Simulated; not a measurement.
Levels of theory for Cs₄TlSbCl₁₂ (P4/mmm)

All numbers come from an electronic-structure code. The values are computed, non-magnetic, and not measurements.

Structure: an 18-atom cell of Cs₄TlSbCl₁₂ (P4/mmm) from a materials database, at its r2SCAN minimum. Space group P4/mmm (No. 123), tetragonal; conventional cell a = 7.469 Å, c = 10.477 Å, 32.47 Å³ an atom. Cs has 12 Cl at 3.55–3.91 Å; Tl has 6 Cl at 2.61–2.63 Å; Sb has 6 Cl at 2.40 Å; Cl has 1 Tl at 2.63 Å and 4 Cs at 3.74 Å; Cl has 1 Sb at 2.40 Å and 4 Cs at 3.76 Å; Cl has 1 Sb at 2.40 Å and 4 Cs at 3.91 Å; Cl has 1 Tl at 2.61 Å and 4 Cs at 3.55 Å.

```xyz
18
Lattice="7.4686 0.0000 0.0000 0.0000 7.4686 0.0000 0.0000 0.0000 10.4766" Properties=species:S:1:pos:R:3 pbc="T T T"
Cs    3.7343    0.0000    8.1098
Cs    0.0000    3.7343    2.3668
Cs    3.7343    0.0000    2.3668
Cs    0.0000    3.7343    8.1098
Tl    0.0000    0.0000    0.0000
Sb    3.7343    3.7343    5.2383
Cl    0.0000    0.0000    7.8483
Cl    3.7343    3.7343    2.8426
Cl    5.4299    5.4299    5.2383
Cl    1.8442    1.8442    0.0000
Cl    5.4299    2.0388    5.2383
Cl    1.8442    5.6245    0.0000
Cl    0.0000    0.0000    2.6283
Cl    3.7343    3.7343    7.6341
Cl    2.0388    2.0388    5.2383
Cl    5.6245    5.6245    0.0000
Cl    2.0388    5.4299    5.2383
Cl    5.6245    1.8442    0.0000
```

Relaxed lattice by functional, symmetry kept:
```csv
functional,k mesh,a (Å),c (Å),volume (Å³/atom)
PBE,4×4×2,7.650,10.973,35.67
r2SCAN,4×4×2,7.469,10.477,32.47
```

Band edges at fixed r2SCAN geometry:
```csv
level,k mesh,gap (eV),kind,edges,least direct gap (eV)
PBE,4×4×4,0.91,direct,Γ,0.91
PBE+SOC,4×4×4,0.90,direct,Γ,0.90
r2SCAN,4×4×4,1.23,direct,Γ,1.23
HSE06,2×2×2,1.95,direct,Γ,1.95
PBE0,2×2×2,2.69,direct,Γ,2.69
```
PBE, PBE+SOC: smearing of 0.02 eV; the others have fixed occupations.
Wave cutoffs: 420 eV, 500 eV (r2SCAN).

With HSE06 the gap is 1.95 eV and direct, at Γ. Spin-orbit coupling changes the PBE gap by -0.01 eV, to 0.90 eV.

r2SCAN covers 31 % of the step from PBE to HSE06. Spin-orbit coupling moves the least or the direct gap by up to 0.01 eV, so it can be left out where a tenth of an eV counts. All these functionals give a gap of the same kind, direct.

r2SCAN (ground state on 4×4×2): The electronic dielectric tensor ε∞ is 2.92 along x and y, 2.96 along z. Born charges, averaged over directions: Cs +1.30, Tl +3.01, Sb +3.66, Cl -1.20 to -0.80 e. The program notes that the ground state's band table doesn't vouch for all the bands that the response reads.

Only the levels marked +SOC include spin-orbit coupling.

The meshes of the hybrids are coarse, so their gaps aren't converged to the digits shown.

Time and hardware: 8 timed runs behind this (inputs of 18 atoms) took 5.1 to 76 s of wall time each (median 15 s), on one NVIDIA H100 GPU, with 4 threads of AMD EPYC 7R13 (Zen 3). Of these: r2SCAN single point, 5.1 s; PBE band structure, 5.5 s; PBE relaxation, 10 s; r2SCAN relaxation, 19 s; HSE06 single point, 40 s; PBE0 single point, 76 s. The times give a sense of scale, and aren't a controlled comparison. The hosts were shared, so the times are rough. The program was a development build.
